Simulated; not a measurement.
# MnIr (P4/mmm) in the unnamed code: notebook

Runs on MnIr. Level: HSE06. Tasks: single point, equation of state.

Program: the unnamed code. These are calculated values, not measurements. Logs are shortened: lines on timing, memory, paths and dates and some standing lists are left out, and cuts for length are marked.

## Step 1: Starting point

Symmetry: P4/mmm, No. 123, tetragonal system. The conventional cell has a = 2.726 Å, b = 2.726 Å, c = 3.643 Å, α = 90.00°, β = 90.00°, γ = 90.00°. Ir (site symmetry 4/mmm) has 8 Mn at 2.65 Å and 4 Ir at 2.73 Å as nearest neighbours. Mn (site symmetry 4/mmm) has 8 Ir at 2.65 Å and 4 Mn at 2.73 Å as nearest neighbours.

## Step 2: Single point, HSE06, collinear spin, ferromagnetic start, 12.72 Å³/atom (volume scaled by 0.94)

input reads:

```
crystal:
  lattice:
    - [2.6702504838, 0.0, 0.0]
    - [0.0, 2.6702504838, 0.0]
    - [0.0, 0.0, 3.5686321941]
  atoms:
    - { symbol: Ir, position: [0.0, 0.0, 0.0], spin: 0.6 }
    - { symbol: Mn, position: [0.5, 0.5, 0.5], spin: 4.0 }
hamiltonian:
  xc: hse06
  pseudopotentials: { kind: paw }
magnetization:
  spin_polarized: true
kpoints:
  mp_grid: { grid: [6, 6, 4] }
scf:
  occupations: { method: fermi_dirac, width: 0.05 }
output:
  forces: true
  stress: true
  eigenvalues: true
```

Potentials or basis: unnamed-code PAW.

Standard output:

```text
[... 2 lines left out ...]
GPUs: using 1 of 1 available (devices: 1).
Engine: dft, x86_64-unknown-linux-gnu
Pseudopotentials: kind: paw
Pseudopotential: Ir, paw, valence charge 17, recommended cutoff 420 eV (normal), Ir.paw
Pseudopotential: Mn, paw, valence charge 15, recommended cutoff 420 eV (normal), Mn.paw
Functional definition: HSE06
  parameter a = 0.25
  parameter omega = 0.11/bohr
  exchange = pbe_x - a*pbe_x_sr(omega) + a*exact_x_sr(omega)
  correlation = pbe_c
device memory: the entry about to start is reckoned to put 0.9 GiB on a device that reports 63.8 GiB free (of which the cap on the GPU budget leaves the run 18.0 GiB)
GPU FFT provider: cuFFT
GPU libraries: cuBLAS 13.8.2, cuFFT 12.4.0, cuSOLVER 12.3.4
Crystal: 2 atoms, lattice volume = 25.445 Å³
Basis set: ecut = 420 eV, 503 PW (Γ), exchange–correlation on 36×36×48 points (8 copies of the dense FFT grid, shifted against one another)
Bands: 23, of which v1, the nominal top of the filled ones, is band 16 counted from 1 (15 counted from 0)
Symmetry: 16 space group operations
Space group: P4/mmm (ITA 123), of the structure as read, at distance tolerance 2.9e-5 Å
Magnetic group: BNS 123.339 (UNI 999), of the structure as read, at distance tolerance 2.9e-5 Å
k-points: 30 of 144
Non-local potential: Ir, projectors of the file, l = 0: 3, l = 1: 2, l = 2: 2, l = 3: 1
Non-local potential: Mn, projectors of the file, l = 0: 3, l = 1: 2, l = 2: 3, l = 3: 1
PAW form: soft (Blöchl's): semilocal exchange-correlation on the pseudo side does not see the compensation charge
PAW frozen core: Ir, regenerated for the run's functional, and the local potential with it (the file was generated under x = pbe(κ = 0.804, μ = 0.2195149727645171), c = pbe(β = 0.06672455060314922))
PAW frozen core: Mn, regenerated for the run's functional, and the local potential with it (the file was generated under x = pbe(κ = 0.804, μ = 0.2195149727645171), c = pbe(β = 0.06672455060314922))
PAW one-centre angular grid: Ir, 590 points (default); XC on 64 Gauss nodes
PAW one-centre angular grid: Mn, 590 points (default); XC on 64 Gauss nodes
Initial density: superposition of atomic densities (chi_scale 0.1, normalization cell)
Starting moments: Σ|m| = 4.6 μB on 2 of 2 sites
Initial wavefunctions: pseudopotential atomic-orbital guess
GPU buffer pool allocated for 7776 grid points (all kernels)
GPU transforms: local potential and band sums: pruned to the plane-wave sphere, on 18×18×24
Functional: x = pbe(κ = 0.804, μ = 0.2195149727645171), c = pbe(β = 0.06672455060314922), warm-up for x = pbe(κ = 0.804, μ = 0.2195149727645171) + 0.25 (exact − pbe) at short range (hse, ω = 0.20786987370883472 Å⁻¹), c = pbe(β = 0.06672455060314922); HSE06 as pw.x's `hse` composes it (authors' and Libxc's form: `xc: wpbeh`)
iter 1 solved again at ethr=3.62e-3 eV; its pass at ethr=1.00e-1 eV (dr2=1.16e0 eV) is discarded
SCF iter   1: F=—  HF=-15833.955397 eV  |F-HF|=—  |Δ(HF+E_count)|=         —  Δρ=8.50e-2 (↑8.50e-2 ↓7.57e-2)  dr2=1.16e0  dr2_m=1.31e0  M=2.972 μB ∫|m|=3.042 μB  β_m=0.30  ethr=3.62e-3  ⟨swp⟩=2.8  Hψ=6807  notcnv=0
preconditioner: auto → none  [metal: Δε(μ)=0.022 eV  Ē_g=10.057 eV  σ=0.050 eV  W_gap=0.11  n_scr=6 (ndim 8)  ℏωp=29.4 eV  f_vac=0.000  D(μ)=2.96/eV (n_scr^D=36)  sad-step TF]
SCF iter   2: F=—  HF=-15834.066554 eV  |F-HF|=—  |Δ(HF+E_count)|=   1.11e-1  Δρ=7.22e-2 (↑7.22e-2 ↓4.67e-2)  dr2=3.02e-1  dr2_m=7.74e-1  M=2.880 μB ∫|m|=2.997 μB  β_m=0.30  ethr=3.62e-3  ⟨swp⟩=2.0  Hψ=2762  notcnv=0  defer=1
SCF iter   3: F=—  HF=-15834.156417 eV  |F-HF|=—  |Δ(HF+E_count)|=   8.99e-2  Δρ=5.44e-2 (↑3.82e-2 ↓5.44e-2)  dr2=4.08e-1  dr2_m=4.42e-1  M=2.758 μB ∫|m|=2.933 μB  β_m=0.30  ethr=9.42e-4  ⟨swp⟩=3.3  Hψ=3283  notcnv=0  defer=6
iter 4 solved again at ethr=1.14e-5 eV; its pass at ethr=9.42e-4 eV (dr2=3.64e-3 eV) is discarded
SCF iter   4: F=—  HF=-15834.199446 eV  |F-HF|=—  |Δ(HF+E_count)|=   4.30e-2  Δρ=3.32e-2 (↑3.21e-2 ↓3.32e-2)  dr2=3.68e-3  dr2_m=2.46e-1  M=2.754 μB ∫|m|=2.920 μB  β_m=0.30  ethr=1.14e-5  ⟨swp⟩=3.9  Hψ=5894  notcnv=0  defer=6
SCF iter   5: F=—  HF=-15834.244545 eV  |F-HF|=—  |Δ(HF+E_count)|=   4.51e-2  Δρ=2.84e-2 (↑2.84e-2 ↓2.69e-2)  dr2=7.92e-4  dr2_m=1.78e-1  M=2.672 μB ∫|m|=2.863 μB  β_m=0.30  ethr=1.14e-5  ⟨swp⟩=3.3  Hψ=3603  notcnv=0  defer=2
SCF iter   6: F=—  HF=-15834.272000 eV  |F-HF|=—  |Δ(HF+E_count)|=   2.75e-2  Δρ=2.40e-2 (↑2.40e-2 ↓2.36e-2)  dr2=3.25e-4  dr2_m=1.32e-1  M=2.599 μB ∫|m|=2.807 μB  β_m=0.30  ethr=2.48e-6  ⟨swp⟩=3.5  Hψ=3342  notcnv=0
SCF iter   7: F=—  HF=-15834.290075 eV  |F-HF|=—  |Δ(HF+E_count)|=   1.81e-2  Δρ=2.12e-2 (↑2.12e-2 ↓2.08e-2)  dr2=1.56e-4  dr2_m=1.03e-1  M=2.532 μB ∫|m|=2.752 μB  β_m=0.30  ethr=1.02e-6  ⟨swp⟩=3.8  Hψ=3516  notcnv=0
[... 233 lines left out ...]
SCF iter   2: F=—  HF=-15835.081662 eV  |F-HF|=—  |Δ(HF+E_count)|=   7.00e-8  Δρ=5.96e-5 (↑5.96e-5 ↓1.72e-5)  dr2=2.04e-7  dr2_m=3.20e-7  M=3.783 μB ∫|m|=4.280 μB  β_m=0.63  ethr=1.23e-9  ⟨swp⟩=3.2  Hψ=2504  notcnv=0
SCF iter   3: F=—  HF=-15835.081662 eV  |F-HF|=—  |Δ(HF+E_count)|=   3.64e-7  Δρ=3.67e-5 (↑3.67e-5 ↓2.37e-5)  dr2=1.13e-6  dr2_m=3.38e-8  M=3.783 μB ∫|m|=4.280 μB  β_m=0.44  ethr=4.86e-10  ⟨swp⟩=3.8  Hψ=3171  notcnv=0  defer=1  recentre
SCF iter   4: F=—  HF=-15835.081662 eV  |F-HF|=—  |Δ(HF+E_count)|=   1.91e-7  Δρ=7.62e-6 (↑6.51e-6 ↓7.62e-6)  dr2=2.87e-8  dr2_m=1.05e-8  M=3.783 μB ∫|m|=4.280 μB  β_m=0.65  ethr=4.86e-10  ⟨swp⟩=3.3  Hψ=2850  notcnv=0  defer=1
SCF iter   5: F=—  HF=-15835.081662 eV  |F-HF|=—  |Δ(HF+E_count)|=   7.79e-8  Δρ=6.87e-6 (↑6.87e-6 ↓2.89e-6)  dr2=2.50e-8  dr2_m=4.86e-9  M=3.783 μB ∫|m|=4.280 μB  β_m=0.82  ethr=2.00e-11  ⟨swp⟩=4.0  Hψ=3604  notcnv=0  defer=1
SCF iter   6: F=—  HF=-15835.081662 eV  |F-HF|=—  |Δ(HF+E_count)|=   6.73e-8  Δρ=5.72e-6 (↑5.72e-6 ↓3.37e-6)  dr2=1.71e-8  dr2_m=3.69e-9  M=3.783 μB ∫|m|=4.281 μB  β_m=0.91  ethr=1.27e-11  ⟨swp⟩=4.1  Hψ=3533  notcnv=0  defer=1
SCF iter   7: F=—  HF=-15835.081662 eV  |F-HF|=—  |Δ(HF+E_count)|=   1.12e-7  Δρ=1.34e-6 (↑1.34e-6 ↓9.09e-7)  dr2=1.72e-9  dr2_m=6.52e-11  M=3.783 μB ∫|m|=4.281 μB  β_m=0.88  ethr=1.27e-11  ⟨swp⟩=4.7  Hψ=3838  notcnv=0  defer=1
SCF iter   8: F=-15835.081662 eV  HF=-15835.081662 eV  |F-HF|=9.64e-11  |Δ(HF+E_count)|=   2.98e-9  Δρ=5.47e-7 (↑5.47e-7 ↓4.67e-7)  dr2=1.73e-10  dr2_m=3.39e-11  M=3.783 μB ∫|m|=4.281 μB  ethr=3.61e-12  ⟨swp⟩=4.2  Hψ=3279  notcnv=0  defer=2
SCF 8 converged in 8 iterations: F = -15835.081662 eV  dr2 = 1.73e-10
  Residual-converged pass: ⟨swp⟩=2.8  Hψ=2465  notcnv=0  max |occ|·‖R‖ = 5.7e-7 eV (tolerance 5.7e-7 eV)  dr2=1.73e-10  dr2_m=3.34e-11  dr2_onsite=2.07e-11  max |Δocc| = 2.5e-13
hybrid outer 7: dexx = +2.889e-6 eV, tail = 4.43e-8 eV, magnetization grown 1.0144 times (not accepted), Δε = 5.29e-3 eV (about 1.89e-3 eV left of the loop's levels)
GPU FFT provider: cuFFT
GPU libraries: cuBLAS 13.8.2, cuFFT 12.4.0, cuSOLVER 12.3.4
GPU buffer pool allocated for 7776 grid points (all kernels)
GPU transforms: local potential and band sums: pruned to the plane-wave sphere, on 18×18×24
Exchange kernel: α = 0.2500, screened, ω = 0.2079 Å⁻¹, Wigner–Seitz truncation, v(0) = 1030.0621 eV·Å³, q-mesh 6×6×4, nearest image of the exchange supercell L = 14.27 Å, pair-density grid 15×15×18, without the augmentation charges, whose exchange is taken in its separable form by FFT convolution over the k-point mesh (sized by the pseudopotential files, 18×18×24 at the most), smooth part of the exact exchange by density-matrix convolution in up to 1.88 GiB of GPU memory as planned if the GPU has room (build and FFT work areas not counted)
Frozen-core exchange: fock
[... 3 lines left out ...]
SCF 9 converged in 2 iterations: F = -15835.081662 eV  dr2 = 2.70e-10
  Residual-converged pass: ⟨swp⟩=2.8  Hψ=2378  notcnv=0  max |occ|·‖R‖ = 5.7e-7 eV (tolerance 5.7e-7 eV)  dr2=2.70e-10  dr2_m=1.94e-10  dr2_onsite=2.73e-11  max |Δocc| = 2.6e-13
hybrid outer 8: dexx = +4.140e-10 eV, tail = 6.97e-9 eV, Δε = 5.20e-5 eV (about 2.70e-4 eV left of the loop's levels), ΔF = 5.26e-26 eV/Å (tail 1.04e-25)
at 2 of the mixer's solves, all of them in the SCFs whose states led to this one, it left a direction of its history that read negative out of its fit and stepped the other way along it
this state was not tested for a lower state beside it, because the functional holds exact exchange (a hybrid, or Hartree-Fock), whose exchange loop this test does not read (fock_operator); the stability check (scf.self_checks: high) cannot read this state: a pseudopotential is PAW: the check reads norm-conserving sets alone
hybrid SCF converged: 8 outer / 72 inner (+100 warm-up), last move |dexx| = 4.14e-10 eV, tail = 6.97e-9 eV
Magnetization: 3.7826 μB (17.8913 up, 14.1087 down)
Absolute magnetization: 4.2954 μB (∫|ρ↑−ρ↓|, with the PAW one-centre terms)
Spin contamination: 0.3793 ħ² per cell (⟨S²⟩ above its minimum at these occupations)
Per-site moments (μB) at R_I (Å): [(-0.13817492073258666, 1.071619328305685), (3.8380560097701726, 1.071619328305685)]
Free energy (F): -15835.081662 eV
Frozen-core exchange: fock
Harris-Foulkes:  -15835.081662 eV  (|F-HF|=2.36e-11)
Internal energy: -15835.071456 eV  (E = F + TS)
E sigma→0 (E₀):  -15835.076559 eV
Entropy (-TS):   -0.010207 eV (-5.103 meV/atom)
Fermi energy:    22.864428 eV
--- Per-component energies (eV) ---
  E_band       = -323.720194
  E_kinetic    = 931.090725
  E_local      = -2697.984942  (includes V_loc(G=0)·N_el)
  E_nonlocal   = 321.944808
  E_hartree    = 1093.566629
  E_xc         = -305.874735
  E_vxc        = -354.829728  (∫ρ·V_xc dr)
  E_exx        = -123.482238  (= α·E_x^exact, valence–valence)
  E_paw        = -10482.168338  (= ΣΔE_a)
  E_vpaw       = -464.109835  (= ΣTr[D̂ρ^β])
  E_aug_tail   = 0.000036  (compensation charges beyond the density's cutoff)
  E_ewald      = -4569.766190
  E_core_change = -2.397209  (= ΣΔE_core)
  E_smearing   = -0.010207  (= −TS)
  E_closure    = -0.000000  (closes the sum)
  Σ components = -15835.081662   (vs F -15835.081662, Δ=3.64e-12)
--- Forces (eV/Å), atoms counted from 1 ---
  atom   1  Ir     0.00000000     0.00000000     0.00000000
  atom   2  Mn    -0.00000000     0.00000000     0.00000000
  max |Σ_I F_I| component: 1.52e-26 eV/Å
--- Stress (GPa, compression-positive) ---
       41.683021       0.000000       0.000000
        0.000000      41.683021       0.000000
        0.000000       0.000000      17.337183
  P = ⅓ Tr σ = 33.5677 GPa (335.677 kbar)
--- Band table (eV; the first three rows and the last of 60) ---
  k-point 0 ↑: bands = ["-73.3826", "-64.4954", "-31.8791", "-31.7515", "-31.7515", "-28.9771", "-28.6468", "-28.6468", "11.4442", "14.3432", "14.8767", "18.0836", "18.0836", "18.3407", "19.2675", "20.1301", "23.7177", "23.7177", "23.9834", "25.9778", "35.6978", "35.6978", "36.1951"]
  k-point 1 ↑: bands = ["-73.3822", "-64.4958", "-31.8600", "-31.7466", "-31.7466", "-29.0171", "-28.6490", "-28.6490", "12.4334", "14.8133", "15.3027", "17.7322", "18.4558", "18.4558", "19.3750", "19.5986", "22.6226", "22.6226", "23.0954", "23.8468", "37.7572", "37.7572", "38.9743"]
  k-point 2 ↑: bands = ["-73.3817", "-64.4961", "-31.8401", "-31.7420", "-31.7420", "-29.0568", "-28.6519", "-28.6519", "13.9766", "15.3292", "16.3697", "16.4889", "18.8462", "19.0414", "19.0414", "19.4899", "20.4244", "21.4376", "21.4376", "23.7118", "39.5050", "39.7108", "41.3303"]
  k-point 29 ↓: bands = ["-73.3956", "-59.1581", "-29.3176", "-29.3176", "-29.0125", "-26.2123", "-26.2123", "-26.1117", "15.6941", "17.2557", "17.2557", "20.9185", "22.0523", "22.3160", "22.3160", "26.0135", "26.5938", "28.4760", "33.4290", "33.4290", "34.3339", "34.4494", "34.6065"]
```

It took 51 s on 1 × NVIDIA H100 80GB HBM3 with 2 threads of AMD EPYC 7R13 (Zen 3), shared host; peak memory 1.7 GiB.

What came out:

| Item | Value |
| --- | --- |
| Free energy | -15835.0817 eV |
| Pressure | 33.6 GPa |
| Band gap on the k mesh | none (metal or under the smearing width) |
| Net moment | 3.78 μB per cell |
| Absolute moment | 4.30 μB per cell |
| Site moments | Ir -0.14; Mn +3.84 μB |

Caveat: the k mesh is coarse (spacing up to 0.44 Å⁻¹), so the values aren't converged, least of all with exact exchange; the magnetic or orbital state may not be the lowest; the PAW data sets come from PBE, with cores solved anew for the run's functional, which leaves a small shift of forces and pressure; the thresholds are loose for stress.

## Step 3: Single point, HSE06, collinear spin, ferromagnetic start, 12.99 Å³/atom (volume scaled by 0.96)

input: that of step 2 with these lines changed.

```diff
@@ -2,5 +2,5 @@
   lattice:
-    - [2.6702504838, 0.0, 0.0]
-    - [0.0, 2.6702504838, 0.0]
-    - [0.0, 0.0, 3.5686321941]
+    - [2.6890556843, 0.0, 0.0]
+    - [0.0, 2.6890556843, 0.0]
+    - [0.0, 0.0, 3.5937642347]
   atoms:
```

Potentials or basis: unnamed-code PAW.

Wall time 55 s (1 × NVIDIA H100 80GB HBM3 with 2 threads of AMD EPYC 7R13 (Zen 3), shared host); peak memory 1.8 GiB.

Results (log left out):

```yaml
Free_energy: -15835.1831 eV
Pressure: 26.6 GPa
Band_gap_on_the_k_mesh: none (metal or under the smearing width)
Net_moment: 3.81 μB per cell
Absolute_moment: 4.36 μB per cell
Site_moments: Ir -0.16; Mn +3.89 μB
```

Caveat: the k mesh is coarse (spacing up to 0.44 Å⁻¹), so the values aren't converged, least of all with exact exchange; the magnetic or orbital state may not be the lowest; the PAW data sets come from PBE, with cores solved anew for the run's functional, which leaves a small shift of forces and pressure; the thresholds are loose for stress.

## Step 4: Single point, HSE06, collinear spin, ferromagnetic start, 13.26 Å³/atom (volume scaled by 0.98)

input: that of step 3 with these lines changed.

```diff
@@ -2,5 +2,5 @@
   lattice:
-    - [2.6890556843, 0.0, 0.0]
-    - [0.0, 2.6890556843, 0.0]
-    - [0.0, 0.0, 3.5937642347]
+    - [2.7076014819, 0.0, 0.0]
+    - [0.0, 2.7076014819, 0.0]
+    - [0.0, 0.0, 3.6185495989]
   atoms:
```

It took 37 s on 1 × NVIDIA H100 80GB HBM3 with 2 threads of AMD EPYC 7R13 (Zen 3), shared host; peak memory 1.8 GiB.

Results (log left out):

```
Free energy            : -15835.2624 eV
Pressure               : 20.4 GPa
Band gap on the k mesh : none (metal or under the smearing width)
Net moment             : 3.83 μB per cell
Absolute moment        : 4.42 μB per cell
Site moments           : Ir -0.19; Mn +3.93 μB
```

Caveat: the k mesh is coarse (spacing up to 0.43 Å⁻¹), so the values aren't converged, least of all with exact exchange; the magnetic or orbital state may not be the lowest; the PAW data sets come from PBE, with cores solved anew for the run's functional, which leaves a small shift of forces and pressure; the thresholds are loose for stress.

## Step 5: Single point, HSE06, collinear spin, ferromagnetic start, 13.53 Å³/atom

input: that of step 4 with these lines changed.

```diff
@@ -2,5 +2,5 @@
   lattice:
-    - [2.7076014819, 0.0, 0.0]
-    - [0.0, 2.7076014819, 0.0]
-    - [0.0, 0.0, 3.6185495989]
+    - [2.7258966415, 0.0, 0.0]
+    - [0.0, 2.7258966415, 0.0]
+    - [0.0, 0.0, 3.643]
   atoms:
@@ -21 +21,5 @@
   eigenvalues: true
+  write_density: true
+  write_potential: true
+  elf: true
+  volumetric_format: npy
```

Run time: 39 s. Hardware: 1 × NVIDIA H100 80GB HBM3 with 2 threads of AMD EPYC 7R13 (Zen 3), shared host; peak memory 1.8 GiB.

Results (log left out):

```yaml
Free_energy: -15835.3224 eV
Pressure: 15.1 GPa
Band_gap_on_the_k_mesh: none (metal or under the smearing width)
Net_moment: 3.86 μB per cell
Absolute_moment: 4.49 μB per cell
Site_moments: Ir -0.20; Mn +3.98 μB
```

Caveat: the k mesh is coarse (spacing up to 0.43 Å⁻¹), so the values aren't converged, least of all with exact exchange; the magnetic or orbital state may not be the lowest; the PAW data sets come from PBE, with cores solved anew for the run's functional, which leaves a small shift of forces and pressure; the thresholds are loose for stress.

## Step 6: Single point, HSE06, collinear spin, ferromagnetic start, 13.81 Å³/atom (volume scaled by 1.02)

input: that of step 5 with these lines changed.

```diff
@@ -2,5 +2,5 @@
   lattice:
-    - [2.7258966415, 0.0, 0.0]
-    - [0.0, 2.7258966415, 0.0]
-    - [0.0, 0.0, 3.643]
+    - [2.7439494632, 0.0, 0.0]
+    - [0.0, 2.7439494632, 0.0]
+    - [0.0, 0.0, 3.6671265309]
   atoms:
@@ -21,5 +21 @@
   eigenvalues: true
-  write_density: true
-  write_potential: true
-  elf: true
-  volumetric_format: npy
```

Potentials or basis: unnamed-code PAW.

Run time: 33 s. Hardware: 1 × NVIDIA H100 80GB HBM3 with 2 threads of AMD EPYC 7R13 (Zen 3), shared host; peak memory 1.8 GiB.

It converged, with:

```
Free energy            : -15835.3650 eV
Pressure               : 10.2 GPa
Band gap on the k mesh : none (metal or under the smearing width)
Net moment             : 3.89 μB per cell
Absolute moment        : 4.55 μB per cell
Site moments           : Ir -0.22; Mn +4.03 μB
```

Caveat: the k mesh is coarse (spacing up to 0.43 Å⁻¹), so the values aren't converged, least of all with exact exchange; the magnetic or orbital state may not be the lowest; the PAW data sets come from PBE, with cores solved anew for the run's functional, which leaves a small shift of forces and pressure; the thresholds are loose for stress.

## Step 7: Single point, HSE06, collinear spin, ferromagnetic start, 14.08 Å³/atom (volume scaled by 1.04)

input: that of step 6 with these lines changed.

```diff
@@ -2,5 +2,5 @@
   lattice:
-    - [2.7439494632, 0.0, 0.0]
-    - [0.0, 2.7439494632, 0.0]
-    - [0.0, 0.0, 3.6671265309]
+    - [2.7617678162, 0.0, 0.0]
+    - [0.0, 2.7617678162, 0.0]
+    - [0.0, 0.0, 3.6909397081]
   atoms:
```

Run time: 29 s. Hardware: 1 × NVIDIA H100 80GB HBM3 with 2 threads of AMD EPYC 7R13 (Zen 3), shared host; peak memory 1.8 GiB.

The run converged. Its results:

```
Free energy            : -15835.3918 eV
Pressure               : 5.7 GPa
Band gap on the k mesh : none (metal or under the smearing width)
Net moment             : 3.89 μB per cell
Absolute moment        : 4.60 μB per cell
Site moments           : Ir -0.25; Mn +4.07 μB
```

Caveat: the k mesh is coarse (spacing up to 0.43 Å⁻¹), so the values aren't converged, least of all with exact exchange; the magnetic or orbital state may not be the lowest; the PAW data sets come from PBE, with cores solved anew for the run's functional, which leaves a small shift of forces and pressure; the thresholds are loose for stress.

## Step 8: Single point, HSE06, collinear spin, ferromagnetic start, 14.35 Å³/atom (volume scaled by 1.06)

input: that of step 7 with these lines changed.

```diff
@@ -2,5 +2,5 @@
   lattice:
-    - [2.7617678162, 0.0, 0.0]
-    - [0.0, 2.7617678162, 0.0]
-    - [0.0, 0.0, 3.6909397081]
+    - [2.7793591683, 0.0, 0.0]
+    - [0.0, 2.7793591683, 0.0]
+    - [0.0, 0.0, 3.7144495121]
   atoms:
@@ -21 +21,5 @@
   eigenvalues: true
+  write_density: true
+  write_potential: true
+  elf: true
+  volumetric_format: npy
```

It took 33 s on 1 × NVIDIA H100 80GB HBM3 with 2 threads of AMD EPYC 7R13 (Zen 3), shared host; peak memory 1.8 GiB.

The run converged. Its results:

| Item | Value |
| --- | --- |
| Free energy | -15835.4041 eV |
| Pressure | 1.6 GPa |
| Band gap on the k mesh | none (metal or under the smearing width) |
| Net moment | 3.89 μB per cell |
| Absolute moment | 4.66 μB per cell |
| Site moments | Ir -0.28; Mn +4.10 μB |

Caveat: the k mesh is coarse (spacing up to 0.42 Å⁻¹), so the values aren't converged, least of all with exact exchange; the magnetic or orbital state may not be the lowest; the PAW data sets come from PBE, with cores solved anew for the run's functional, which leaves a small shift of forces and pressure; the thresholds are loose for stress.

## Step 9: Equation of state, HSE06, collinear spin, ferromagnetic start

Potentials or basis: unnamed-code PAW.

No new run: the results of the series are fitted here.

What came out:

```
Equilibrium volume                        : 14.47 Å³/atom (rough: see the caveat)
Bulk modulus at fixed shape and positions : 193 GPa (rough)
```

Energy against volume, from the lowest point:
```tsv
volume (Å³/atom)	energy (meV/atom)
12.723	161.21
12.993	110.47
13.264	70.85
13.535	40.84
13.805	19.53
14.076	6.13
14.347	0.00
```

Caveat: the k mesh is coarse (spacing up to 0.43 Å⁻¹), so the values aren't converged, least of all with exact exchange; the magnetic or orbital state may not be the lowest; the minimum lies near or beyond the end of the volumes run; the cell was scaled at fixed shape and fractional positions, which overstates the stiffness of a crystal with free parameters, most of all of layers and chains; the PAW data sets were made with another functional, which shifts forces and pressure a little.
